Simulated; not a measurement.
This log comes from an electronic-structure code, run on MgF2 (P4_2/mnm) from a database of computed structures. Cell and atoms come from a relaxation with r2SCAN.

The cell given to it:
```cif
data_structure
_symmetry_space_group_name_H-M 'P 1'
_symmetry_Int_Tables_number 1
_cell_length_a 4.6219
_cell_length_b 4.6221
_cell_length_c 3.0461
_cell_angle_alpha 90.000
_cell_angle_beta 90.000
_cell_angle_gamma 90.000
_cell_volume 65.07
loop_
_atom_site_label
_atom_site_type_symbol
_atom_site_fract_x
_atom_site_fract_y
_atom_site_fract_z
_atom_site_occupancy
Mg1 Mg 0.50000 0.50000 0.50000 1
Mg2 Mg 0.00000 0.00000 0.00000 1
F1 F 0.80291 0.19701 0.50000 1
F2 F 0.19709 0.80299 0.50000 1
F3 F 0.30291 0.30299 0.00000 1
F4 F 0.69709 0.69701 0.00000 1
```

What the program printed (shortened):
```
Pseudopotential: Mg, paw, valence charge 10, recommended cutoff 420 eV (normal)
Pseudopotential: F, paw, valence charge 7, recommended cutoff 420 eV (normal)
Functional definition: PBE
Crystal: 6 atoms, lattice volume = 65.074 Å³
Basis set: ecut = 420 eV, 1259 PW (Γ)
Bands: 30, of which v1, the nominal top of the filled ones, is band 24 counted from 1 (23 counted from 0)
Symmetry: 8 space group operations
k-points: 68 of 128 (irreducible under 1 space group operation, time reversal used)
preconditioner: auto → Resta (q_TF=auto, 2.593 Å⁻¹)  ε∞=2.7  [insulator: Δε(μ)=7.152 eV  ℏωp=26.0 eV]
SCF 1 converged in 8 iterations: F = -7091.063530 eV  dr2 = 1.74e-12
Free energy (F): -7091.063530 eV
Fermi energy:    2.470376 eV
--- Band table (eV; the first three rows and the last of 68) ---
  k-point 0: bands = […, 1.2503, 1.2504, 1.7484, 2.1492, 2.1492, 2.4704, 9.6290, 14.7862, 14.7866, 16.2748, …]
  k-point 1: bands = […, 1.1140, 1.1140, 1.4559, 2.0972, 2.0972, 2.3946, 10.0951, 15.1384, 15.1387, 16.4783, …]
  k-point 2: bands = […, 0.8356, 0.8661, 0.8661, 1.9494, 1.9495, 2.1661, 11.2677, 16.0223, 16.0223, 16.5807, …]
  k-point 67: bands = […, 1.0788, 1.0788, 1.8592, 1.8592, 1.9902, 1.9902, 15.8436, 15.8436, 15.8481, 15.8481, …]
--- Dielectric response (ions clamped): 3 representative field directions + reference, on 68 of 128 k-points ---
  ε∞ (high-frequency dielectric tensor):
        2.005400     0.000000     0.000000
        0.000000     2.005409     0.000000
        0.000000     0.000000     2.042776
  Born effective charges Z* (e; rows j = field, columns β = displacement):
    site 0:
         1.97996   -0.04403    0.00000
        -0.04398    1.97999    0.00000
         0.00000    0.00000    2.07350
    site 1:
         1.97996    0.04403    0.00000
         0.04398    1.97999    0.00000
         0.00000    0.00000    2.07350
    site 2:
        -0.98998    0.21032    0.00000
         0.21033   -0.99000    0.00000
         0.00000    0.00000   -1.03675
    site 3:
        -0.98998    0.21032    0.00000
         0.21033   -0.99000    0.00000
         0.00000    0.00000   -1.03675
    site 4:
        -0.98998   -0.21032    0.00000
        -0.21033   -0.99000    0.00000
         0.00000    0.00000   -1.03675
    site 5:
        -0.98998   -0.21032    0.00000
        -0.21033   -0.99000    0.00000
         0.00000    0.00000   -1.03675
```

Question: Which of these blocks stood in the input: relax, gw, phonons, dielectric, magnetization (spin_orbit)?

Answer: dielectric. A response with clamped ions alone is the dielectric block.

Question: Which k mesh was typed?

Answer: 4×4×8, Γ-centred. Other answers can fit too; this one was computed.

Question: How were the bands filled?

Answer: Fixed occupations.

Run as `dft run input.yaml --threads 4 --pin off --max-ram 5529MiB --backend cpu --events-out ev --progress --plain --runs-dir out`. Wall time 16 s on 4 threads of Arm Neoverse V2 (shared host), load about 0.4 per core; peak host memory 0.66 GiB.

Calculated for a static, non-magnetic cell.
